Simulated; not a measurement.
# LuN (P1): convergence with smearing width

Aim: find how far smearing width must go before the results for LuN settle, at PBE. This setting moves, with any that are tied to it; all else stays.

Everything below comes from runs of the program. Logs are shortened: lines on timing, memory, paths and dates and some standing lists are left out, and cuts for length are marked.

## (1) The cell of the first run

The typed cell holds 2 atoms: a = 3.370 Å, b = 3.370 Å, c = 3.370 Å, α = 60.00°, β = 60.00°, γ = 60.00°.

The cell isn't the ideal one: atoms moved at random, drawn with an rms of 0.05 Å.

## (2) With smearing width 0.3 eV

Input file input.yaml:

```yaml
crystal:
  lattice:
    - [0.0, 2.383, 2.383]
    - [2.383, 0.0, 2.383]
    - [2.383, 2.383, 0.0]
  atoms:
    - { symbol: Lu, position: [-0.011315, -0.007166, 0.006581] }
    - { symbol: "N", position: [0.50638, 0.509358, 0.486421] }
hamiltonian:
  xc: pbe
  pseudopotentials: { kind: nc, accuracy: stringent }
kpoints:
  mp_grid: { grid: [7, 7, 7] }
scf:
  occupations: { method: gaussian, width: 0.3 }
output:
  forces: true
  stress: true
  eigenvalues: true
```

Potentials or basis: PseudoDojo stringent (PBE files).

Launch:

```
$ dft run input.yaml --threads 2 --pin off --max-ram 5632MiB --backend cpu --events-out ev --progress --plain --runs-dir out
```

It took 11 s on 2 threads of Intel Xeon Platinum 8488C (Sapphire Rapids), shared host; peak memory 0.68 GiB.

What came out:

| Item | Value |
| --- | --- |
| Free energy | -6993.1132 eV |
| Pressure | -0.5 GPa |
| Largest force | 0.199 eV/Å |
| Band gap on the k mesh | 0.07 eV, indirect (least direct gap 0.72 eV) |

## (3) With smearing width 0.2 eV

Changes to input.yaml since step 2:

```diff
@@ -14,3 +14,3 @@
 scf:
-  occupations: { method: gaussian, width: 0.3 }
+  occupations: { method: gaussian, width: 0.2 }
 output:
```

Potentials or basis: PseudoDojo stringent (PBE files).

Launch:

```
$ dft run input.yaml --threads 2 --pin off --max-ram 5632MiB --backend cpu --events-out ev --progress --plain --runs-dir out
```

Run time: 11 s. Hardware: 2 threads of Intel Xeon Platinum 8488C (Sapphire Rapids), shared host; peak memory 0.68 GiB.

What came out:

```
Free energy            : -6993.1122 eV
Pressure               : -0.5 GPa
Largest force          : 0.189 eV/Å
Band gap on the k mesh : 0.07 eV, indirect (least direct gap 0.72 eV)
```

## (4) With smearing width 0.15 eV

Changes to input.yaml since step 3:

```diff
@@ -14,3 +14,3 @@
 scf:
-  occupations: { method: gaussian, width: 0.2 }
+  occupations: { method: gaussian, width: 0.15 }
 output:
```

Launch:

```
$ dft run input.yaml --threads 2 --pin off --max-ram 5632MiB --backend cpu --events-out ev --progress --plain --runs-dir out
```

It took 12 s on 2 threads of Intel Xeon Platinum 8488C (Sapphire Rapids), shared host; peak memory 0.68 GiB.

Results:

```
Free energy            : -6993.1118 eV
Pressure               : -0.5 GPa
Largest force          : 0.185 eV/Å
Band gap on the k mesh : 0.07 eV, indirect (least direct gap 0.72 eV)
```

## (5) With smearing width 0.1 eV

Changes to input.yaml since step 4:

```diff
@@ -14,3 +14,3 @@
 scf:
-  occupations: { method: gaussian, width: 0.15 }
+  occupations: { method: gaussian, width: 0.1 }
 output:
```

Launch:

```
$ dft run input.yaml --threads 2 --pin off --max-ram 5632MiB --backend cpu --events-out ev --progress --plain --runs-dir out
```

Wall time 11 s (2 threads of Intel Xeon Platinum 8488C (Sapphire Rapids), shared host); peak memory 0.68 GiB.

Results:

| Property | Result |
| --- | --- |
| Free energy | -6993.1114 eV |
| Pressure | -0.4 GPa |
| Largest force | 0.183 eV/Å |
| Band gap on the k mesh | 0.07 eV, indirect (least direct gap 0.72 eV) |

## (6) With smearing width 0.05 eV

Changes to input.yaml since step 5:

```diff
@@ -14,3 +14,3 @@
 scf:
-  occupations: { method: gaussian, width: 0.1 }
+  occupations: { method: gaussian, width: 0.05 }
 output:
```

Potentials or basis: PseudoDojo stringent (PBE files).

Launch:

```
$ dft run input.yaml --threads 2 --pin off --max-ram 5632MiB --backend cpu --events-out ev --progress --plain --runs-dir out
```

Wall time 11 s (2 threads of Intel Xeon Platinum 8488C (Sapphire Rapids), shared host); peak memory 0.69 GiB.

The run converged. Its results:

* Free energy: -6993.1111 eV
* Pressure: -0.4 GPa
* Largest force: 0.180 eV/Å
* Band gap on the k mesh: 0.07 eV, indirect (least direct gap 0.71 eV)

## (7) With smearing width 0.025 eV

Changes to input.yaml since step 6:

```diff
@@ -14,3 +14,3 @@
 scf:
-  occupations: { method: gaussian, width: 0.05 }
+  occupations: { method: gaussian, width: 0.025 }
 output:
```

Launch:

```
$ dft run input.yaml --threads 2 --pin off --max-ram 5632MiB --backend cpu --events-out ev --progress --plain --runs-dir out
```

Wall time 14 s (2 threads of Intel Xeon Platinum 8488C (Sapphire Rapids), shared host); peak memory 0.68 GiB.

The run converged. Its results:

| Item | Value |
| --- | --- |
| Free energy | -6993.1110 eV |
| Pressure | -0.4 GPa |
| Largest force | 0.177 eV/Å |
| Band gap on the k mesh | 0.06 eV, indirect (least direct gap 0.71 eV) |

## (8) With smearing width 0.01 eV

Changes to input.yaml since step 7:

```diff
@@ -14,3 +14,3 @@
 scf:
-  occupations: { method: gaussian, width: 0.025 }
+  occupations: { method: gaussian, width: 0.01 }
 output:
```

Launch:

```
$ dft run input.yaml --threads 2 --pin off --max-ram 5632MiB --backend cpu --events-out ev --progress --plain --runs-dir out
```

It took 11 s on 2 threads of Intel Xeon Platinum 8488C (Sapphire Rapids), shared host; peak memory 0.66 GiB.

The run converged. Its results:

```yaml
Free_energy: -6993.1110 eV
Pressure: -0.3 GPa
Largest_force: 0.176 eV/Å
Band_gap_on_the_k_mesh: 0.06 eV, indirect (least direct gap 0.71 eV)
```

## (9) With smearing width 0.005 eV

Changes to input.yaml since step 8:

```diff
@@ -14,3 +14,3 @@
 scf:
-  occupations: { method: gaussian, width: 0.01 }
+  occupations: { method: gaussian, width: 0.005 }
 output:
```

Potentials or basis: PseudoDojo stringent (PBE files).

Launch:

```
$ dft run input.yaml --threads 2 --pin off --max-ram 5632MiB --backend cpu --events-out ev --progress --plain --runs-dir out
```

The program printed:

```text
Warning: The stringent table, which hamiltonian.pseudopotentials names, holds the potential of the library's standard table for Lu, N (one content_sha256, or a second file that the publisher made of the same generator input, which states another). The run takes no other species from the library, so that hamiltonian.pseudopotentials.accuracy: standard would change no potential of it. The deck needs no change, but a comparison with a run at hamiltonian.pseudopotentials.accuracy: standard does not test the potential of Lu, N. With hamiltonian.pseudopotentials.accuracy and source left out a run reads another potential of N, from this project's own files. To test it, run on another potential, such as that of hamiltonian.pseudopotentials: {kind: paw}
Warning: RAYON_NUM_THREADS=2 ignored (pool sized by the plan → 2); use --threads N
Engine: dft, x86_64-unknown-linux-gnu
Pseudopotentials: kind: nc
Pseudopotential: Lu, nc, valence charge 25, recommended cutoff 1360.569312 eV (normal), Lu.nc.paw (PseudoDojo's, or run here from an input of PseudoDojo's; its table is named by hamiltonian.pseudopotentials.accuracy)
Pseudopotential: N, nc, valence charge 5, recommended cutoff 1142.878222 eV (normal), N.nc.paw (PseudoDojo's, or run here from an input of PseudoDojo's; its table is named by hamiltonian.pseudopotentials.accuracy)
Functional definition: PBE
  parameter kappa = 0.804
  parameter beta = 0.06672455060314922
  exchange = pbe_x(kappa = kappa, mu = beta*pi^2/3)
  correlation = pbe_c(beta = beta)
Crystal: 2 atoms, lattice volume = 27.065 Å³
Basis set: ecut = 1360.569312 eV, 3119 PW (Γ), exchange–correlation on 90×90×90 points (8 copies of the dense FFT grid, shifted against one another)
Bands: 19, of which v1, the nominal top of the filled ones, is band 15 counted from 1 (14 counted from 0)
Symmetry: 1 space group operations
Space group: P1 (ITA 1), of the structure as read, at distance tolerance 3.0e-5 Å
k-points: 172 of 343 (time reversal used)
Non-local potential: Lu, projectors of the file, l = 0: 2, l = 1: 2, l = 2: 2, l = 3: 2
Non-local potential: N, projectors of the file, l = 0: 2, l = 1: 2
Initial density: superposition of atomic densities (chi_scale 0.1, normalization cell, long waves kept (reshape's long-wave potential 0.00 eV rms))
Initial wavefunctions: pseudopotential atomic-orbital guess
Functional: x = pbe(κ = 0.804, μ = 0.2195149727645171), c = pbe(β = 0.06672455060314922)
SCF iter   1: F=—  HF=-6993.244026 eV  |F-HF|=—  |Δ(HF+E_count)|=         —  Δρ=5.20e-2  dr2=6.76e-1  ethr=3.10e-3  ⟨swp⟩=5.0  Hψ=14594  notcnv=0
preconditioner: auto → none  [insulator: Δε(μ)=0.553 eV  Ē_g=14.714 eV  σ=0.005 eV  W_gap=1.00  n_scr=14 (ndim 8)  ℏωp=37.8 eV  f_vac=0.000  D(μ)=0.00/eV (n_scr^D=0)  ε∞_Penn≈7.6]
SCF iter   2: F=—  HF=-6993.144686 eV  |F-HF|=—  |Δ(HF+E_count)|=   9.93e-2  Δρ=3.63e-2  dr2=2.06e-1  ethr=2.25e-3  ⟨swp⟩=2.4  Hψ=7301  notcnv=0
SCF iter   3: F=—  HF=-6993.118331 eV  |F-HF|=—  |Δ(HF+E_count)|=   2.64e-2  Δρ=1.56e-2  dr2=6.58e-2  ethr=6.87e-4  ⟨swp⟩=2.7  Hψ=5980  notcnv=0  defer=1
SCF iter   4: F=—  HF=-6993.111875 eV  |F-HF|=—  |Δ(HF+E_count)|=   6.46e-3  Δρ=7.07e-3  dr2=1.16e-2  ethr=2.19e-4  ⟨swp⟩=2.0  Hψ=5362  notcnv=0
SCF iter   5: F=—  HF=-6993.110852 eV  |F-HF|=—  |Δ(HF+E_count)|=   1.02e-3  Δρ=1.71e-3  dr2=7.15e-4  ethr=3.88e-5  ⟨swp⟩=3.0  Hψ=6497  notcnv=0
SCF iter   6: F=—  HF=-6993.110833 eV  |F-HF|=—  |Δ(HF+E_count)|=   1.87e-5  Δρ=5.95e-4  dr2=5.68e-5  ethr=2.38e-6  ⟨swp⟩=2.5  Hψ=5996  notcnv=0
SCF iter   7: F=—  HF=-6993.111015 eV  |F-HF|=—  |Δ(HF+E_count)|=   1.82e-4  Δρ=1.20e-4  dr2=2.24e-6  ethr=1.89e-7  ⟨swp⟩=2.2  Hψ=5546  notcnv=0
SCF iter   8: F=-6993.111015 eV  HF=-6993.111015 eV  |F-HF|=2.74e-8  |Δ(HF+E_count)|=   5.12e-7  Δρ=2.46e-5  dr2=3.69e-8  ethr=3.33e-10  ⟨swp⟩=4.5  Hψ=17061  notcnv=0
SCF 1 converged in 8 iterations: F = -6993.111015 eV  dr2 = 3.69e-8
SCF converged after 8 iterations
Free energy (F): -6993.111015 eV
Harris-Foulkes:  -6993.111015 eV  (|F-HF|=2.74e-8)
Internal energy: -6993.111015 eV  (E = F + TS)
E sigma→0 (E₀):  -6993.111015 eV
Fermi energy:    17.717226 eV
--- Per-component energies (eV) ---
  E_band       = 183.540149
  E_kinetic    = 4372.530585
  E_local      = -5936.592008  (includes V_loc(G=0)·N_el)
  E_nonlocal   = -1494.072624
  E_hartree    = 2073.079444
  E_xc         = -1095.426434
  E_vxc        = -904.485715  (∫ρ·V_xc dr)
  E_ewald      = -4912.629978
  E_smearing   = -0.000000  (= −TS)
  E_closure    = -0.000000  (closes the sum)
  Σ components = -6993.111015   (vs F -6993.111015, Δ=0.00e0)
--- Forces (eV/Å), atoms counted from 1 ---
  atom   1  Lu    -0.01139306    -0.00769967     0.17583544
  atom   2  N      0.01140991     0.00771114    -0.17594660
  max |Σ_I F_I| component: 1.11e-4 eV/Å
--- Stress (GPa, compression-positive) ---
       -0.881408      -0.002105       0.017627
       -0.002105      -0.892125       0.011971
        0.017627       0.011971       0.727540
  P = ⅓ Tr σ = -0.3487 GPa (-3.487 kbar)
--- Band table (eV; the first three rows and the last of 172) ---
  k-point 0: bands = ["-37.0033", "-7.4280", "-7.4279", "-7.4254", "3.7085", "14.1932", "14.1932", "14.1949", "14.3354", "14.5448", "14.5448", "14.5459", "17.6718", "17.6729", "17.6853", "20.8968", "20.9747", "20.9770", "21.0301"]
  k-point 1: bands = ["-36.9948", "-7.5961", "-7.4416", "-7.4393", "4.0645", "14.0909", "14.2143", "14.2156", "14.3481", "14.5221", "14.5224", "14.5462", "16.3954", "17.0008", "17.0407", "20.9992", "21.4554", "21.4856", "22.3748"]
  k-point 2: bands = ["-36.9755", "-7.9500", "-7.4721", "-7.4698", "4.8917", "13.5449", "14.2916", "14.2932", "14.3801", "14.4785", "14.4792", "14.5480", "14.9671", "15.8980", "15.9184", "21.6205", "22.8078", "22.8231", "24.2794"]
  k-point 171: bands = ["-36.9544", "-8.1846", "-7.6062", "-7.5199", "5.5536", "12.9074", "14.4003", "14.4207", "14.4469", "14.4753", "14.4934", "14.5442", "14.5596", "15.1251", "15.2638", "22.9440", "23.3558", "24.4465", "26.0624"]
```

Wall time 11 s (2 threads of Intel Xeon Platinum 8488C (Sapphire Rapids), shared host); peak memory 0.68 GiB.

Results:

```yaml
Free_energy: -6993.1110 eV
Pressure: -0.3 GPa
Largest_force: 0.176 eV/Å
Band_gap_on_the_k_mesh: 0.06 eV, indirect (least direct gap 0.71 eV)
```

## (10) Result

```csv
smearing width,"energy less the tightest run, at zero smearing (meV/atom)",pressure (GPa),largest force (eV/Å),SCF cycles,CPU time (s),peak memory (GiB)
0.3 eV,-0.14,-0.49,0.199,8,22,0.68
0.2 eV,-0.13,-0.47,0.189,8,22,0.68
0.15 eV,-0.08,-0.45,0.185,8,23,0.68
0.1 eV,-0.02,-0.43,0.183,8,22,0.68
0.05 eV,0.02,-0.39,0.180,8,22,0.69
0.025 eV,0.00,-0.36,0.177,8,27,0.68
0.01 eV,0.00,-0.35,0.176,8,22,0.66
0.005 eV,0.00,-0.35,0.176,8,22,0.68
```

Against the tightest run, the energy stays within 1 meV/atom from 0.3 eV on; the pressure stays within 0.1 GPa from 0.1 eV on; the largest force stays within 0.005 eV/Å from 0.05 eV on. The tightest run that finished is the yardstick and may itself not be fully converged.

Caveats: odd divisions of the mesh miss points on the zone boundary, where band edges often lie, so the gap on the mesh can be too wide; spin-orbit coupling is left out, which moves the levels of the heavy elements.
